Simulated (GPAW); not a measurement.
Here is a GPAW 26.7.0 calculation.

File run.py:

```python
from ase import Atoms
from ase.calculators.mixing import SumCalculator
from ase.filters import FrechetCellFilter
from ase.io import write
from ase.optimize import FIRE
from dftd3.ase import DFTD3
from gpaw import GPAW, PW, setup_paths

setup_paths.insert(0, '.')

atoms = Atoms(['Cd', 'O'],
              cell=[[0.0, 2.3495, 2.3495],
                    [2.3495, 0.0, 2.3495],
                    [2.3495, 2.3495, 0.0]],
              scaled_positions=[[0.0, 0.0, 0.0],
                                [0.5, 0.5, 0.5]],
              pbc=True)

calc = GPAW(mode=PW(800),
            xc='BLYP',
            kpts={'size': (10, 10, 10), 'gamma': True},
            occupations={'name': 'fermi-dirac', 'width': 0.05},
            nbands=18,
            convergence={'density': 1e-05, 'forces': 0.0001},
            eigensolver='davidson',
            maxiter=150,
            txt='gpaw.txt')
atoms.calc = SumCalculator([calc, DFTD3(method='blyp', damping='d3bj')])
opt = FIRE(FrechetCellFilter(atoms), trajectory='relax.traj', logfile='-')
done = opt.run(fmax=0.01, steps=40)
calc.write('gs.gpw')
write('result.traj', atoms)
print('Converged:', done)
print('Cell:', atoms.cell.cellpar().round(4))
print('Volume:', round(atoms.get_volume(), 4))
print(atoms.get_scaled_positions().round(5))
```

Potentials or basis: PAW data sets generated in the run's folder for this functional, pw.

The run is started by

```bash
$ gpaw-setup -f BLYP Cd O
$ OMP_NUM_THREADS=1 python run.py
```

Q: Predict the relaxed volume.

A: 13.31 Å³/atom.

Q: Estimate the dispersion energy per atom.

A: -0.632 eV.

Step by step:
```csv
step,energy change (eV),largest force (eV/Å),pressure (GPa),volume (Å³)
1,0.0000,0.0000,3.65,25.94
2,-0.0024,0.0000,2.99,26.05
3,-0.0058,0.0000,1.82,26.27
4,-0.0079,0.0000,0.40,26.54
5,-0.0076,0.0000,-1.02,26.83
6,-0.0077,0.0000,-0.98,26.82
7,-0.0077,0.0000,-0.90,26.80
8,-0.0079,0.0000,-0.78,26.78
9,-0.0080,0.0000,-0.63,26.75
10,-0.0080,0.0000,-0.46,26.71
11,-0.0081,0.0000,-0.26,26.67
12,-0.0081,0.0000,-0.05,26.63
```

Caveat: the real-space grid changes only in steps as the cell moves; pairwise dispersion overbinds metals, which lowers pressure and volume. Zero-point motion and thermal expansion aren't in these numbers.

Run time: the BLYP+D3(BJ) cell relaxation behind this (2 atoms in its input) took 2.9 min of wall time on one thread of Arm Neoverse V2. The host was shared, so the time is rough.
